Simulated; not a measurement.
A plane-wave DFT run (scalar-relativistic PAW potentials unless the input names others): input and command.

```yaml
crystal:
  lattice:
    - [0.0, 2.206548, 1.879652]
    - [2.206548, 0.0, 1.879652]
    - [2.206548, 2.206548, 0.0]
  atoms:
    - { symbol: Ag, position: [0.0, 0.0, 0.0], spin: 2.0 }
basis:
  ecutwfc: 420
kpoints:
  mp_grid: { grid: [20, 20, 20] }
hamiltonian:
  xc: pbe
scf:
  occupations: { method: gaussian, width: 0.15 }
  max_iter: 80
output:
  forces: true
  eigenvalues: true
  stress: true
```

```bash
dft run input.yaml --threads 1 --pin off --max-ram 2560MiB --backend cpu --events-out ev --progress --plain --runs-dir out
```

**Question.** Will this input run?

**Answer.** The program refuses it, because of a moment without spin polarisation (crystal.atoms[0].spin: not typed → 2.0). Without that key it is accepted.

Abridged log:
```
Error: inconsistent input (magnetization.spin_polarized): false but per-atom `spin:`, `per_species`, `initial_magnetization`, `magnetic_field`, or `spin_locking` is set
```